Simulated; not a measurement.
# InP3: a faulty run and its cure

Someone meant to compute InP3 with PBE, plane waves and PAW and wrote this input.

```yaml
crystal:
  lattice:
    - [3.7244993001, 2.1503406735, 3.295]
    - [-3.7244993001, 2.1503406735, 3.295]
    - [0.0, -4.300681347, 3.295]
  atoms:
    - { symbol: In, position: [0.2755, 0.2755, 0.2755] }
    - { symbol: In, position: [0.7245, 0.7245, 0.7245] }
    - { symbol: P, position: [0.7963, 0.2414, 0.7963] }
    - { symbol: P, position: [0.7963, 0.7963, 0.2414] }
    - { symbol: P, position: [0.2414, 0.7963, 0.7963] }
    - { symbol: P, position: [0.2037, 0.7586, 0.2037] }
    - { symbol: P, position: [0.7586, 0.2037, 0.2037] }
    - { symbol: P, position: [0.2037, 0.2037, 0.7586] }
basis:
  ecutwfc: 420
kpoints:
  mp_grid: { grid: [6, 6, 6] }
hamiltonian:
  xc: pbe
scf:
  occupations: { method: gaussian, width: 0.1 }
  max_iter: 12
  convergence: { dr2_threshold: "1e-19 eV" }
output:
  forces: true
  stress: true
  eigenvalues: true
```

Command:

```bash
dft run input.yaml --threads 2 --pin off --max-ram 5120MiB --backend cpu --events-out ev --progress --plain --runs-dir out
```

Output, shortened (HF is the Harris–Foulkes energy, dr2 the density residual in eV):

```text
Pseudopotential: In, paw, valence charge 13, recommended cutoff 420 eV (normal)
Pseudopotential: P, paw, valence charge 5, recommended cutoff 420 eV (normal)
Crystal: 8 atoms, lattice volume = 158.337 Å³
Basis set: ecut = 420 eV, 3089 PW (Γ), exchange–correlation on 80×80×80 points (8 copies of the dense FFT grid, shifted against one another)
Bands: 36, of which v1, the nominal top of the filled ones, is band 28 counted from 1 (27 counted from 0)
Symmetry: 12 space group operations
Space group: R-3m (ITA 166), of the structure as read, at distance tolerance 5.4e-5 Å
k-points: 32 of 216
Initial density: superposition of atomic densities, corrected by the library's trained network
SCF iter   1: HF=-15730.394530 eV  Δρ=2.24e-3  dr2=9.63e-3
SCF iter   2: HF=-15730.393449 eV  Δρ=1.30e-3  dr2=3.57e-3
SCF iter   3: HF=-15730.393174 eV  Δρ=3.37e-4  dr2=2.01e-4
SCF iter   4: HF=-15730.393167 eV  Δρ=1.55e-4  dr2=3.88e-5
   ...
SCF iter  10: HF=-15730.393164 eV  Δρ=7.98e-8  dr2=1.83e-11
SCF iter  11: HF=-15730.393164 eV  Δρ=2.70e-8  dr2=2.13e-12
SCF iter  12: HF=-15730.393164 eV  Δρ=7.38e-9  dr2=1.75e-13
Error: did not converge after 12 iterations: dr2 = 1.75e-13 (threshold 1.00e-19), under the density mixer `msr1`, which `scf.mixing.algorithm: auto` chose by the deck's other keys (type `scf.mixing.algorithm: msr1` to keep it); raise `scf.max_iter`, which need not help a stalled SCF …
```

Task: What is the cause?
A. No spin polarisation on a magnet
B. An SCF threshold too tight for the iterations allowed
C. An atom left out of the cell, with fixed occupations
D. Lattice vectors converted from bohr twice
E. A Hubbard U on a shell that the atom lacks

Result: B. The residual can't fall so far within the iterations allowed. The cure is the default threshold.

The change to the input:

```diff
 scf:
-  max_iter: 12
-  convergence: { dr2_threshold: "1e-19 eV" }
```

With the mended input the run converges and gives a pressure of 3.09 GPa, a largest force of 0.178 eV/Å, no gap.

Time of the mended run: 26 s on 2 threads of AMD EPYC (Zen 3) (shared host), peak memory 0.52 GiB.